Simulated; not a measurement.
# ErAl2Ge2 (P-3m1): single point with PBE

Aim: the single point of ErAl2Ge2 with PBE.

Everything below comes from runs of the program. Logs are shortened: lines on timing, memory, paths and dates and some standing lists are left out, and cuts for length are marked.

## 1. The structure

It takes space group P-3m1 (No. 164, trigonal). Conventional cell: a = 4.222 Å, b = 4.222 Å, c = 6.566 Å, α = 90.00°, β = 90.00°, γ = 120.00°. Around Er (site symmetry -3m) lie 6 Ge at 2.96 Å and 6 Al at 3.37 Å. Ge (site symmetry 3m) has 4 Al at 2.52 to 2.56 Å as nearest neighbours. Around Al (site symmetry 3m) lie 4 Ge at 2.52 to 2.56 Å.

The cell is a database's computed one.

## 2. Single point, PBE, collinear spin, ferromagnetic start

File input.yaml:

```yaml
crystal:
  lattice:
    - [4.2222385088, 0.0, 0.0]
    - [-2.1111192544, 3.6565658095, 0.0]
    - [0.0, 0.0, 6.56608415]
  atoms:
    - { symbol: Er, position: [0.0, 0.0, 0.0], spin: 4.5 }
    - { symbol: Ge, position: [0.3333333333, 0.6666666667, 0.25666414] }
    - { symbol: Ge, position: [0.6666666667, 0.3333333333, 0.74333586] }
    - { symbol: Al, position: [0.3333333333, 0.6666666667, 0.64592182] }
    - { symbol: Al, position: [0.6666666667, 0.3333333333, 0.35407818] }
hamiltonian:
  xc: pbe
  pseudopotentials: { kind: paw }
magnetization:
  spin_polarized: true
kpoints:
  mp_grid: { grid: [7, 7, 4] }
scf:
  occupations: { method: fermi_dirac, width: 0.05 }
output:
  forces: true
  stress: true
  eigenvalues: true
```

Potentials or basis: built-in PAW.

On the command line:

```console
> dft run input.yaml --threads 2 --pin off --max-ram 5120MiB --backend cpu --events-out ev --progress --plain --runs-dir out
```

Standard output:

```text
Warning: where an SCF of this run starts from atoms to list the orders of its open shells, Er (site 0, from 0) starts with 2.52 μB on its 4f shell and 0.52 μB on its 5d shell, in the place of the 4.50 μB that the deck gives it: its open shells can hold no more by Hund's first rule. To start from spheres of the given moment, type scf.initial_density.shell_occupations: []
Warning: RAYON_NUM_THREADS=2 ignored (pool sized by the plan → 2); use --threads N
Engine: dft, x86_64-unknown-linux-gnu
Pseudopotentials: kind: paw
Pseudopotential: Er, paw, valence charge 22, recommended cutoff 420 eV (normal), Er.paw
Pseudopotential: Ge, paw, valence charge 14, recommended cutoff 420 eV (normal), Ge.paw
Pseudopotential: Al, paw, valence charge 3, recommended cutoff 420 eV (normal), Al.paw
Functional definition: PBE
  parameter kappa = 0.804
  parameter beta = 0.06672455060314922
  exchange = pbe_x(kappa = kappa, mu = beta*pi^2/3)
  correlation = pbe_c(beta = beta)
Crystal: 5 atoms, lattice volume = 101.373 Å³
Basis set: ecut = 420 eV, 1971 PW (Γ), exchange–correlation on 60×60×90 points (8 copies of the dense FFT grid, shifted against one another)
Bands: 37, of which v1, the nominal top of the filled ones, is band 28 counted from 1 (27 counted from 0)
Symmetry: 12 space group operations
Space group: P-3m1 (ITA 164), of the structure as read, at distance tolerance 4.7e-5 Å
Magnetic group: BNS 164.85 (UNI 1315), of the structure as read, at distance tolerance 4.7e-5 Å
k-points: 28 of 196
Non-local potential: Er, projectors of the file, l = 0: 3, l = 1: 2, l = 2: 2, l = 3: 3
Non-local potential: Ge, projectors of the file, l = 0: 2, l = 1: 2, l = 2: 3, l = 3: 1
Non-local potential: Al, projectors of the file, l = 0: 2, l = 1: 2, l = 2: 1
PAW form: soft (Blöchl's): semilocal exchange-correlation on the pseudo side does not see the compensation charge
PAW one-centre angular grid: Er, 590 points (default); XC on 64 Gauss nodes
PAW one-centre angular grid: Ge, 590 points (default); XC on 64 Gauss nodes
PAW one-centre angular grid: Al, 110 points (default); XC on 64 Gauss nodes
Initial density: superposition of atomic densities (chi_scale 0.1, normalization cell, long waves kept (reshape's long-wave potential 0.03 eV rms))
Starting moments: Σ|m| = 4.5 μB on 1 of 5 sites
Initial wavefunctions: pseudopotential atomic-orbital guess
Functional: x = pbe(κ = 0.804, μ = 0.2195149727645171), c = pbe(β = 0.06672455060314922)
SCF iter   1: F=—  HF=-21755.112849 eV  |F-HF|=—  |Δ(HF+E_count)|=         —  Δρ=2.07e-2 (↑1.79e-2 ↓2.07e-2)  dr2=2.94e0  dr2_m=3.80e-2  M=2.407 μB ∫|m|=2.521 μB  β_m=0.30  ethr=3.10e-3  ⟨swp⟩=6.6  Hψ=8234  notcnv=0
Mixer restart at iter 1: flushing history
preconditioner: auto → Kerker (q_TF=auto, 2.471 Å⁻¹)  [metal: Δε(μ)=0.010 eV  Ē_g=15.531 eV  σ=0.050 eV  W_gap=0.05  n_scr=22 (ndim 8)  ℏωp=27.1 eV  f_vac=0.000  D(μ)=12.50/eV (n_scr^D=182)]
spin=Collinear: Kerker preconditioning applied to the charge; magnetization (m = ρ↑ − ρ↓) channel mixes plain (no charge-response kernel on spin).
SCF iter   2: F=—  HF=-21754.393317 eV  |F-HF|=—  |Δ(HF+E_count)|=   7.20e-1  Δρ=1.52e-2 (↑1.35e-2 ↓1.52e-2)  dr2=1.82e0  dr2_m=1.96e-2  M=2.386 μB ∫|m|=2.494 μB  β_m=0.63  ethr=3.10e-3  ⟨swp⟩=2.2  Hψ=2858  notcnv=0  defer=93
SCF iter   3: F=—  HF=-21754.399649 eV  |F-HF|=—  |Δ(HF+E_count)|=   6.33e-3  Δρ=9.22e-3 (↑6.92e-3 ↓9.22e-3)  dr2=4.75e-1  dr2_m=2.16e-3  M=2.338 μB ∫|m|=2.403 μB  β_m=0.52  ethr=3.10e-3  ⟨swp⟩=2.2  Hψ=2984  notcnv=0  defer=106
SCF iter   4: F=—  HF=-21753.832080 eV  |F-HF|=—  |Δ(HF+E_count)|=   5.68e-1  Δρ=3.09e-3 (↑2.38e-3 ↓3.09e-3)  dr2=4.41e-2  dr2_m=9.99e-4  M=2.339 μB ∫|m|=2.426 μB  β_m=0.48  ethr=8.48e-4  ⟨swp⟩=3.4  Hψ=4576  notcnv=0  defer=121
SCF iter   5: F=—  HF=-21753.788962 eV  |F-HF|=—  |Δ(HF+E_count)|=   4.31e-2  Δρ=1.89e-3 (↑1.74e-3 ↓1.89e-3)  dr2=1.78e-2  dr2_m=7.12e-4  M=2.341 μB ∫|m|=2.426 μB  β_m=0.74  ethr=7.88e-5  ⟨swp⟩=2.9  Hψ=3959  notcnv=0  defer=86
SCF iter   6: F=—  HF=-21753.791034 eV  |F-HF|=—  |Δ(HF+E_count)|=   2.07e-3  Δρ=1.41e-3 (↑4.92e-4 ↓1.41e-3)  dr2=4.17e-3  dr2_m=2.93e-4  M=2.359 μB ∫|m|=2.449 μB  β_m=0.87  ethr=3.17e-5  ⟨swp⟩=2.1  Hψ=3142  notcnv=0  defer=86
[... 64 lines left out ...]
SCF iter  37: F=—  HF=-21754.272876 eV  |F-HF|=—  |Δ(HF+E_count)|=   2.88e-7  Δρ=7.91e-6 (↑1.60e-6 ↓7.91e-6)  dr2=9.40e-9  dr2_m=1.56e-8  M=2.462 μB ∫|m|=2.540 μB  β_m=0.75  ethr=2.97e-11  ⟨swp⟩=3.1  Hψ=10116  notcnv=0  defer=196
SCF iter  38: F=—  HF=-21754.272877 eV  |F-HF|=—  |Δ(HF+E_count)|=   1.82e-7  Δρ=4.24e-6 (↑1.32e-6 ↓4.24e-6)  dr2=3.08e-9  dr2_m=4.89e-9  M=2.462 μB ∫|m|=2.540 μB  β_m=0.77  ethr=1.68e-11  ⟨swp⟩=2.0  Hψ=7954  notcnv=0  defer=196
SCF iter  39: F=—  HF=-21754.272877 eV  |F-HF|=—  |Δ(HF+E_count)|=   7.78e-8  Δρ=1.07e-6 (↑4.69e-7 ↓1.07e-6)  dr2=7.55e-10  dr2_m=2.75e-10  M=2.462 μB ∫|m|=2.540 μB  β_m=0.69  ethr=5.50e-12  ⟨swp⟩=3.0  Hψ=9610  notcnv=0  defer=196
SCF iter  40: F=-21754.272877 eV  HF=-21754.272877 eV  |F-HF|=2.00e-10  |Δ(HF+E_count)|=   6.51e-9  Δρ=5.08e-7 (↑1.36e-7 ↓5.08e-7)  dr2=1.61e-10  dr2_m=5.14e-11  M=2.462 μB ∫|m|=2.540 μB  ethr=1.35e-12  ⟨swp⟩=7.3  Hψ=21255  notcnv=0
SCF 2 converged in 40 iterations: F = -21754.272877 eV  dr2 = 1.61e-10
Symmetry: 2 space group operations
k-points: 99 of 196
Initial density: read from a saved state, or passed on in memory by an earlier SCF of this step, an earlier step, the calling program or the single point that the run made first
Starting moments: Σ|m| = 4.5 μB on 1 of 5 sites; this step starts from the density that it was given
Initial wavefunctions: those read from a saved state, or passed on in memory by an earlier step or the calling program
iter 1 solved again at ethr=1.00e-12 eV; its pass at ethr=1.79e-6 eV (dr2=1.61e-10 eV) is discarded
SCF iter   1: F=—  HF=-21754.272877 eV  |F-HF|=—  |Δ(HF+E_count)|=         —  Δρ=5.08e-7 (↑1.36e-7 ↓5.08e-7)  dr2=1.61e-10  dr2_m=5.16e-11  M=2.462 μB ∫|m|=2.540 μB  ethr=1.00e-12  ⟨swp⟩=1.0  Hψ=37237  notcnv=0
preconditioner: auto → Kerker (q_TF=auto, 2.471 Å⁻¹)  [metal: Δε(μ)=0.018 eV  Ē_g=16.074 eV  σ=0.050 eV  W_gap=0.09  n_scr=22 (ndim 8)  ℏωp=27.1 eV  f_vac=0.005  D(μ)=8.05/eV (n_scr^D=96)]
spin=Collinear: Kerker preconditioning applied to the charge; magnetization (m = ρ↑ − ρ↓) channel mixes plain (no charge-response kernel on spin).
SCF iter   2: F=—  HF=-21754.272858 eV  |F-HF|=—  |Δ(HF+E_count)|=   1.91e-5  Δρ=1.04e-4 (↑3.75e-5 ↓1.04e-4)  dr2=1.58e-5  dr2_m=2.77e-6  M=2.463 μB ∫|m|=2.541 μB  ethr=1.79e-6  ⟨swp⟩=1.9  Hψ=30900  notcnv=0
SCF iter   3: F=—  HF=-21754.272864 eV  |F-HF|=—  |Δ(HF+E_count)|=   6.78e-6  Δρ=1.22e-4 (↑1.43e-5 ↓1.22e-4)  dr2=2.35e-5  dr2_m=2.99e-6  M=2.463 μB ∫|m|=2.541 μB  ethr=8.38e-8  ⟨swp⟩=2.0  Hψ=17854  notcnv=0
SCF iter   4: F=—  HF=-21754.272877 eV  |F-HF|=—  |Δ(HF+E_count)|=   1.23e-5  Δρ=2.47e-5 (↑2.80e-6 ↓2.47e-5)  dr2=1.02e-6  dr2_m=1.21e-7  M=2.462 μB ∫|m|=2.539 μB  ethr=7.07e-8  ⟨swp⟩=1.0  Hψ=15444  notcnv=0
SCF iter   5: F=-21754.272877 eV  HF=-21754.272877 eV  |F-HF|=1.34e-8  |Δ(HF+E_count)|=   6.33e-8  Δρ=2.70e-6 (↑3.66e-7 ↓2.70e-6)  dr2=1.25e-8  dr2_m=1.53e-9  M=2.462 μB ∫|m|=2.540 μB  ethr=1.79e-10  ⟨swp⟩=1.5  Hψ=15908  notcnv=0
an SCF along what the orbitals of the run's state read of its open shells (or to have them read: on a GPU, or by another smearing), with 10 of the crystal's symmetry operations given up (99 k-points in place of 28), reached no lower state that the run goes on to. This is no proof of a minimum
SCF converged after 40 iterations
Magnetization: 2.4621 μB (29.2311 up, 26.7689 down)
Absolute magnetization: 2.5360 μB (∫|ρ↑−ρ↓|, with the PAW one-centre terms)
Spin contamination: 0.0493 ħ² per cell (⟨S²⟩ above its minimum at these occupations)
Per-site moments (μB) at R_I (Å): [(2.484997842704511, 1.2224620895521976), (-0.0020167889568083546, 1.039594744353754), (-0.002016788956808191, 1.039594744353754), (-0.003937808264331731, 1.039594744353754), (-0.00393780826433211, 1.039594744353754)]
Free energy (F): -21754.272877 eV
Harris-Foulkes:  -21754.272877 eV  (|F-HF|=2.00e-10)
Internal energy: -21754.207960 eV  (E = F + TS)
E sigma→0 (E₀):  -21754.240418 eV
Entropy (-TS):   -0.064916 eV (-12.983 meV/atom)
Fermi energy:    10.564247 eV
--- Per-component energies (eV) ---
  E_band       = -233.496346
  E_kinetic    = 650.217709
  E_local      = -10397.043694  (includes V_loc(G=0)·N_el)
  E_nonlocal   = 1530.522822
  E_hartree    = 4584.771544
  E_xc         = -428.376841
  E_vxc        = -418.714458  (∫ρ·V_xc dr)
  E_paw        = -12103.876772  (= ΣΔE_a)
  E_vpaw       = -768.021835  (= ΣTr[D̂ρ^β])
  E_aug_tail   = 0.000580  (compensation charges beyond the density's cutoff)
  E_ewald      = -5590.423307
  E_smearing   = -0.064916  (= −TS)
  E_closure    = -0.000000  (closes the sum)
  Σ components = -21754.272877   (vs F -21754.272877, Δ=0.00e0)
--- Forces (eV/Å), atoms counted from 1 ---
  atom   1  Er     0.00000000     0.00000000     0.00000000
  atom   2  Ge    -0.00636574    -0.00367526    -0.20278345
  atom   3  Ge     0.00636574     0.00367526     0.20278345
  atom   4  Al     0.00687199     0.00396754    -0.06391082
  atom   5  Al    -0.00687199    -0.00396754     0.06391082
  max |Σ_I F_I| component: 2.78e-17 eV/Å
--- Stress (GPa, compression-positive) ---
        2.855189       0.014340      -0.061866
        0.014340       2.838630      -0.035718
       -0.061882      -0.035727       4.642086
  P = ⅓ Tr σ = 3.4453 GPa (34.453 kbar)
--- Band table (eV; the first three rows and the last of 120) ---
  k-point 0 ↑: bands = ["-39.0289", "-13.7573", "-13.7559", "-13.7220", "-13.7218", "-13.7097", "-13.7009", "-13.6901", "-13.6899", "-13.6891", "-13.6889", "-13.1962", "-13.0708", "-13.0519", "-1.0317", "1.3274", "4.7435", "7.5378", "7.5891", "7.5923", "8.2539", "8.2542", "8.2887", "8.3662", "8.3760", "8.4080", "9.9229", "10.4800", "10.4917", "11.5602", "11.8738", "11.8753", "11.8764", "12.5309", "12.8367", "12.8370", "12.9744"]
  k-point 1 ↑: bands = ["-39.0289", "-13.7588", "-13.7575", "-13.7208", "-13.7206", "-13.7093", "-13.7011", "-13.6897", "-13.6895", "-13.6890", "-13.6889", "-13.1968", "-13.0710", "-13.0520", "-0.8544", "0.8429", "5.5578", "7.5392", "7.5749", "7.5880", "8.2386", "8.3512", "8.3660", "8.3886", "8.5004", "8.5026", "9.4616", "9.8788", "9.8899", "10.3204", "11.6649", "11.6651", "11.8638", "13.2506", "13.2512", "13.9365", "14.0306"]
  k-point 2 ↑: bands = ["-39.0289", "-13.7603", "-13.7589", "-13.7196", "-13.7195", "-13.7089", "-13.7013", "-13.6892", "-13.6892", "-13.6890", "-13.6889", "-13.1974", "-13.0711", "-13.0521", "-0.5657", "0.3169", "6.8535", "7.5637", "7.5740", "7.6969", "7.7665", "8.2654", "8.3636", "8.3947", "8.3980", "8.9794", "8.9805", "9.1253", "9.1509", "10.3019", "11.4544", "11.4548", "11.6750", "14.2598", "14.2600", "14.4268", "14.8867"]
  k-point 59 ↓: bands = ["-37.9416", "-13.7381", "-13.7297", "-13.7212", "-13.7198", "-13.6999", "-13.6997", "-13.6938", "-13.6926", "-13.6893", "-13.6887", "-12.4505", "-12.4014", "-12.3582", "0.8674", "1.6328", "4.3572", "4.4921", "6.7176", "7.6881", "8.2617", "9.1235", "9.5579", "9.5608", "9.6292", "9.7904", "10.5856", "10.6065", "10.6582", "11.0673", "11.8920", "12.1236", "13.3696", "13.9690", "14.4838", "14.8892", "16.6052"]
```

Wall time 6.8 min (2 threads of Intel Xeon at 2.70GHz, shared host); peak memory 1.9 GiB.

Results:

| Item | Value |
| --- | --- |
| Free energy | -21754.2729 eV |
| Pressure | 3.4 GPa |
| Band gap on the k mesh | none (metal or under the smearing width) |
| Net moment | 2.46 μB per cell |
| Absolute moment | 2.54 μB per cell |
| Site moments | Er +2.48; Ge -0.00; Al -0.00 μB |

Stress tensor (GPa, compression positive):
```
 2.86  0.01 -0.06
 0.01  2.84 -0.04
-0.06 -0.04  4.64
```

Caveat: the magnetic or orbital state may not be the lowest; spin-orbit coupling is left out, which moves the levels of the heavy elements; without U or exact exchange the f levels are misplaced, which can close gaps and shift moments and volumes. The state reached can hang on the start; a lower one may exist.
